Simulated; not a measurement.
NbPd2:

```xyz
3
Lattice="-1.4176 1.9723 4.2205 1.4176 -1.9723 4.2205 1.4176 1.9723 -4.2205" Properties=species:S:1:pos:R:3 pbc="T T T"
Pd    0.0000    0.0000    2.8144
Pd    0.0000    0.0000    5.6265
Nb    0.0000    0.0000    0.0000
```

The cell comes from a database or a generator and needn't be the stable form of this composition.

| Quantity | Value |
| --- | --- |
| Program | unnamed code |
| Task | relaxation of cell and atoms |
| Functional | LDA |
| Potentials or basis | built-in PAW |
| Cutoff | 420 eV (not typed: the program's choice for these potentials) |
| k mesh | 11 × 11 × 11 |
| Occupations | fermi-dirac, width 0.05 eV |
| Spin | no spin polarisation |

At the start: volume 15.73 Å³/atom.

Problem. How do energy, volume and symmetry change on relaxing?

Solution. It ends after 6 steps and the volume is 14.91 Å³/atom (-5.2 %); space group Immm (No. 71, to 0.05 Å).

Step by step:
```
step  energy change (eV)  largest force (eV/Å)  volume (Å³)
   1              0.0000                0.0736        47.20
   2             -0.0894                0.0000        45.12
   3             -0.0921                0.0001        44.74
   4             -0.0921                0.0037        44.73
   5             -0.0921                0.0008        44.72
   6             -0.0917                0.0008        44.72
```

Final structure:
```yaml
crystal:
  lattice:
    - [-1.38884, 1.94578, 4.13744]
    - [1.38884, -1.94578, 4.13744]
    - [1.38884, 1.94578, -4.13744]
  atoms:
    - { symbol: Pd, position: [0.33348, 0.33348, 0.00000] }
    - { symbol: Pd, position: [0.66652, 0.66652, 0.00000] }
    - { symbol: Nb, position: [0.00000, 0.00000, 0.00000] }
```

Caveat: the plane-wave basis is chosen anew once the cell has moved, so the energies of steps on either side of that aren't comparable; the PAW data sets come from PBE, with cores solved anew for the run's functional, which leaves a small shift of forces and pressure.

The LDA cell relaxation behind this (3 atoms in its input) took 43 s of wall time on 2 threads of Arm Neoverse V2, with a peak memory of 0.51 GiB. Launch command: `dft run input.yaml --threads 2 --pin off --max-ram 5632MiB --backend cpu --events-out ev --progress --plain --runs-dir out`. The host was shared, so the time is rough. The program was a development build.
